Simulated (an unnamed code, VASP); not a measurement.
# Al2Cu: VASP and the unnamed code over several settings

```
Cu Al
1.0
    -2.00290    2.00290    2.81256
     2.00290   -2.00290    2.81256
     2.00290    2.00290   -2.81256
Cu Al
1 2
Direct
  0.50000 0.50000 0.00000
  0.25000 0.75000 0.50000
  0.75000 0.25000 0.50000
```

The cell comes from a database or a generator and needn't be the stable form of this composition.

Single points on this cell with VASP 6.6.1 and the unnamed code. Each row is one pair of runs. Alike in all rows: spin: off; k mesh: 9 × 9 × 9; smearing: fermi-dirac, width 0.05 eV.

| level | VASP's potentials, cutoff | unnamed code's potentials, cutoff | gap on the k mesh at the Fermi level (eV), VASP | gap on the k mesh at the Fermi level (eV), the unnamed code | pressure (GPa), VASP | pressure (GPa), the unnamed code | largest component of the traceless stress (GPa), VASP | largest component of the traceless stress (GPa), the unnamed code |
| --- | --- | --- | --- | --- | --- | --- | --- | --- |
| PBE | VASP PAW PBE potentials, release 64 (Cu, Al), 520 eV | unnamed-code PAW, 420 eV | none | none | 7.9 | 7.8 | 0.09 | 0.11 |
| LDA | VASP PAW LDA potentials, release 64 (Cu, Al), 520 eV | unnamed-code PAW, 420 eV | none | none | 1.5 | 1.2 | 0.12 | 0.12 |
| r2SCAN | VASP PAW PBE potentials, release 64 (Cu, Al), 520 eV | unnamed-code PAW, 500 eV | none | none | 4.9 | 5.2 | 0.11 | 0.12 |

Pressure (GPa): the two programs differ by at most 0.32; largest component of the traceless stress (GPa): the two programs differ by at most 0.015.

A gap of «none» marks a metal or a gap that the smearing closes.

Caveats: the PAW data sets were made with another functional, which shifts forces and pressure a little (VASP); the PAW data sets come from PBE, with cores solved anew for the run's functional, which leaves a small shift of forces and pressure (unnamed code).

Wall times: PBE single point in the unnamed code, 1.4 s on 2 threads; LDA single point in the unnamed code, 2.5 s on 2 threads; r2SCAN single point in the unnamed code, 6.2 s on 2 threads. They ran on various Arm Neoverse and Intel Xeon processors. The hosts were shared, and the unnamed code was a development build.
